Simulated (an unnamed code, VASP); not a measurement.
Two plane-wave programs on Zn

```
CELL_PARAMETERS angstrom
-1.49469 1.49469 1.49469
1.49469 -1.49469 1.49469
1.49469 1.49469 -1.49469
ATOMIC_POSITIONS crystal
Zn 0.01207 0.99880 0.00532
```

This isn't the form of Zn at room conditions, which is hcp.

Alike in both runs: task single point; functional PBEsol; dispersion D3(BJ); k mesh 8 × 8 × 8; occupations methfessel-paxton of order 1, width 0.05 eV; no spin polarisation.

|  | VASP | unnamed code |
| --- | --- | --- |
| version | VASP 6.6.1 | unnamed code |
| potentials or method | VASP PAW PBE potentials, release 64 (Zn) | plane waves, PAW |
| plane-wave cutoff (eV) | 520 | 550 |
| valence electrons in the cell | 12 | 12 |

```csv
,VASP,unnamed code,unnamed code less VASP
pressure (GPa),1.1,0.5,-0.56
dispersion energy (meV/atom),-409.9,-410.0,-0.12
```

Caveats: the k mesh is coarse (spacing up to 0.37 Å⁻¹), so the values aren't converged; the PAW data sets were made with another functional, which shifts forces and pressure a little (VASP); pairwise dispersion overbinds metals, which lowers pressure and volume.
